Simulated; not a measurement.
# RbScS$_{2}$: what symmetry allows forces and stress to be

```
CELL_PARAMETERS angstrom
1.91495 1.10560 7.55200
-1.91495 1.10560 7.55200
0.00000 -2.21119 7.55200
ATOMIC_POSITIONS crystal
Rb 0.00000 0.00000 0.00000
Sc 0.50000 0.50000 0.50000
S 0.22811 0.22811 0.22811
S 0.77388 0.77388 0.77388
```

These are results of an electronic-structure code, DFT PBEsol, scalar-relativistic, plane waves, PAW, not measurements.

Cutoff 420 eV; k points 9×9×9 on the computed 4-atom cell (Γ-centred); Gaussian smearing, width 0.02 eV; no spin polarisation.

This distorted cell has space group R3m, with 6 operations.

Q: Without a calculation: in which directions can each atom feel a force?

A: A force must be left unchanged by every operation that keeps its atom in place, so it lies in the space that those operations leave fixed. Atoms that the group maps onto each other feel forces of one size.
| atom | site symmetry | operations at the site | equivalent to atom | allowed force (Cartesian) |
| --- | --- | --- | --- | --- |
| Rb1 | 3m | 6 | 1 | along (0.00, 0.00, 1.00) |
| Sc2 | 3m | 6 | 2 | along (0.00, 0.00, 1.00) |
| S3 | 3m | 6 | 3 | along (0.00, 0.00, 1.00) |
| S4 | 3m | 6 | 4 | along (0.00, 0.00, 1.00) |

That leaves 4 independent force components of 12, tied by 1 condition that the forces sum to zero, so 3 remain. A relaxation in this cell that keeps the symmetry moves the atoms in these directions alone.

Q: And the stress tensor?

A: It must be invariant under the point group, which leaves 2 independent components: yz, xz, xy vanish; xx = yy.

Q: Do the computed values obey this?

A: Yes. Forces (eV/Å):
```
Rb1  0.000  0.000  0.017
Sc2  0.000  0.000  0.202
S3   0.000  0.000  0.024
S4   0.000  0.000 -0.243
```

Stress (GPa, compression positive, xx yy zz yz xz xy): -0.71 -0.71 -0.91 0.00 0.00 0.00. The program imposes the same operations on density, forces and stress, so this confirms the analysis and is no independent test of the calculation.

The PBEsol single point behind this (4 atoms in its input) took 8.4 s (wall time) on one thread (processor not recorded). Command: `dft run input.yaml --threads 1 --pin off --max-ram 1331MiB --backend cpu --events-out ev --progress --plain --runs-dir out`. The program was a development build.
